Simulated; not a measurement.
K2S under changes of volume

One of the cells (33.959 Å³/atom); the others are scaled copies at fixed shape and fractional positions:

```
CELL_PARAMETERS angstrom
0.00000 3.70694 3.70694
3.70694 0.00000 3.70694
3.70694 3.70694 0.00000
ATOMIC_POSITIONS crystal
K 0.25000 0.25000 0.25000
K 0.75000 0.75000 0.75000
S 0.00000 0.00000 0.00000
```

The cell is a database's computed one.

| Quantity | Value |
| --- | --- |
| Program | unnamed code |
| Functional | LDA |
| Potentials or basis | all-electron LAPW, scalar-relativistic |
| Cutoff | 119 eV (chosen from the basis error) |
| Basis error allowed | 0.002 eV/atom |
| k mesh | 6 × 6 × 6 |
| Occupations | fermi-dirac, width 0.05 eV |
| Spin | no spin polarisation |

```tsv
volume (Å³/atom)	energy over the lowest point (meV/atom)	pressure (GPa)	gap on the mesh (eV)
31.921	0.00	-0.7	2.24
32.601	3.68	-1.1	2.19
33.280	9.01	-1.4	2.14
33.959	15.80	-1.8	2.10
34.638	23.89	-2.0	2.05
35.317	33.13	-2.3	2.01
35.997	?	?	?
```

Q: What does the run at 35.997 Å³/atom give?

A: Energy over the lowest point 43.38 meV/atom; pressure -2.5 GPa; gap on the mesh 1.97 eV.

Worked out: A Birch-Murnaghan fit of order 3 (a polynomial in V^(-2/3)) to the other rows has its minimum at 30.99 Å³/atom, just outside them, with B0 = V·E''(V) = 24 GPa and B' = 4.5. It gives 43.40 meV/atom at 35.997 Å³/atom, against the run's 43.38, and -dE/dV = -2.5 GPa, against -2.5. A straight line through the other rows of the gap, of slope -2.28 eV per unit of ln V, extrapolates to 1.96 eV, against the run's 1.97.

Energies are extrapolated to zero smearing.

A mesh can miss the band edges.

Run times: 7 timed runs behind this (LDA single point; inputs of 3 atoms) took 1.6 to 1.9 s of wall time each (median 1.7 s), on 2 threads of Intel Xeon Platinum 8375C (Ice Lake). Launch command: `dft run input.yaml --threads 2 --pin off --max-ram 8192MiB --backend cpu --events-out ev --progress --plain --runs-dir out`. The hosts were shared, and the program was a development build.
